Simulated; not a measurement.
The elements of this relaxed crystal are hidden behind letters.

```
lattice vectors (Å)
   0.0000    3.3287    3.3287
   3.3287    0.0000    3.3287
   3.3287    3.3287    0.0000
fractional positions
X 0.5000 0.5000 0.5000
X 0.7500 0.7500 0.7500
Z 0.1250 0.1250 0.1250
Z 0.6250 0.1250 0.1250
Z 0.1250 0.1250 0.6250
Z 0.1250 0.6250 0.1250
```

These are results of DFT PBE, scalar-relativistic, plane waves, PAW, not measurements. The final run on the 6-atom cell used 420 eV, a Γ-centred 10×10×10 mesh, 0.10 eV smearing and collinear spin.

| Property | Result |
| --- | --- |
| Space group | Fd-3m (No. 227) |
| Conventional cell | a = 6.657 Å |
| Volume per atom | 12.29 Å³ |
| Density | 7.46 g/cm³ |
| Energy over the elements | −0.31 eV/atom |
| Gap on the 10×10×10 mesh of the 6-atom cell | 0 eV (a metal) |
| Net moment per atom | 0.34 μB |

Energies are uncorrected and count from the elements' standard states at the same level.

Question: X is a d-block element of period 4 and Z is a d-block element of period 4. Which elements are they?

Answer: X = Ti, Z = Co, so the formula is TiCo2, here in the cubic Laves (C15) type. Density times volume gives a mean mass of 7.46 × 12.29/1.6605 = 55.2 u per atom, and this set has 55.2 u. Ti has 12 Co at 2.76 Å and 4 Ti at 2.88 Å; Co has 6 Co at 2.35 Å and 6 Ti at 2.76 Å. Other sets within the hints have nearly the same mass, so mass alone doesn't settle it; this one was computed.

Another magnetic order may lie lower. A structure relaxed within its symmetry needn't be a true minimum.

Wall times with 6 atoms in the input, where recorded: PBE single point, 6.3 s; PBE cell relaxation, 57 s. They ran on one thread of AMD EPYC 9R45 (Zen 5). Launch command: `dft run input.yaml --threads 1 --pin off --max-ram 2560MiB --backend cpu --events-out ev --progress --plain --runs-dir out`. This isn't a like-for-like benchmark. The hosts were shared, and the program was a development build.
